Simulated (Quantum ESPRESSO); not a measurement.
Crystal: CaC2.

```
Ca C
1.0
    -1.93430    1.93430    3.20211
     1.93430   -1.93430    3.20211
     1.93430    1.93430   -3.20211
Ca C
1 2
Direct
  0.00000 0.00000 0.00000
  0.40211 0.40211 0.00000
  0.59789 0.59789 0.00000
```

The cell comes from a database or a generator and needn't be the stable form of this composition.

Base run:

- Program: Quantum ESPRESSO 7.5
- Functional: LDA
- Potentials or basis: GBRV 1.5 LDA
- Cutoff: 612 eV
- Density cutoff: 4898 eV
- k mesh: 8 × 8 × 8, shifted
- Occupations: fermi-dirac, width 0.05 eV
- Spin: no spin polarisation

Its results: pressure -4.3 GPa; largest force 0.251 eV/Å; electronic dielectric tensor (diagonal) 3.73, 3.73, 4.73.

**Question.** The run is repeated on the same cell with these changes: functional from LDA to PBEsol; potentials or basis from GBRV 1.5 LDA to GBRV 1.5 PBEsol. What comes out?

**Answer.** Pressure -1.1 GPa; largest force 0.862 eV/Å; electronic dielectric tensor (diagonal) 3.69, 3.69, 4.72.

Caveats: the cell is more than 3 GPa from zero pressure, which shifts response properties (some runs).

Not every run made on this cell is shown here.

Of two timed runs behind this (inputs of 3 atoms), the shorter took 10 min of wall time and the longer 11 min, on one thread of Intel Xeon at 2.5 GHz (Skylake/Cascade Lake). The hosts were shared with other jobs, which can slow a run.
